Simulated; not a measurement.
NiPt:

```
Pt Ni
1.0
     2.70994    0.00000    0.00000
     0.00000    2.70994    0.00000
     0.00000    0.00000    3.57832
Pt Ni
1 1
Direct
  0.00000 0.00000 0.00000
  0.50000 0.50000 0.50000
```

The cell comes from a database or a generator and needn't be the stable form of this composition.

```yaml
Program: an electronic-structure code
Task: relaxation of cell and atoms
Functional: PBEsol
Potentials_or_basis: all-electron LAPW, relativistic spinors
Basis_error_allowed: 0.001 eV/atom
k_mesh: 7 × 7 × 6
Occupations: fermi-dirac, width 0.05 eV
Spin: non-collinear spin, ferromagnetic start, spin-orbit coupling
Starting_moments: "[[0.0, 0.0, 0.0], [0.707, 0.707, 0.0]] μB"
```

At the start: volume 13.14 Å³/atom.

**Question.** How do energy, volume and symmetry change on relaxing?

**Answer.** Over 6 steps the energy falls by 8.1 meV/atom and the volume is 12.81 Å³/atom (-2.5 %); space group P4/mmm (No. 123, to 0.05 Å); moment 0.83 μB per cell.

The path:
```csv
step,energy change (eV),largest force (eV/Å),volume (Å³)
1,0.0000,0.0000,26.28
2,-0.0143,0.0000,25.38
3,-0.0162,0.0000,25.62
4,-0.0163,0.0000,25.63
5,-0.0163,0.0000,25.63
6,-0.0163,0.0000,25.63
```

Final structure:
```
Pt Ni
1.0
     2.66893   -0.00013    0.00000
    -0.00013    2.66893    0.00000
     0.00000    0.00000    3.59809
Pt Ni
1 1
Direct
  0.00000 0.00000 0.00000
  0.50000 0.50000 0.50000
```

Caveat: the k mesh is thin for a metal, which can move the energy by tens of meV per atom; the magnetic state may not be the lowest.

The PBEsol cell relaxation with spin-orbit coupling behind this (2 atoms in its input) took 17 min (wall time) on 2 threads of Arm Neoverse V1, with a peak memory of 1.1 GiB. Command: `dft run input.yaml --threads 2 --pin off --max-ram 6144MiB --backend cpu --events-out ev --progress --plain --runs-dir out`. The host was shared, so the time is rough. The program was a development build.
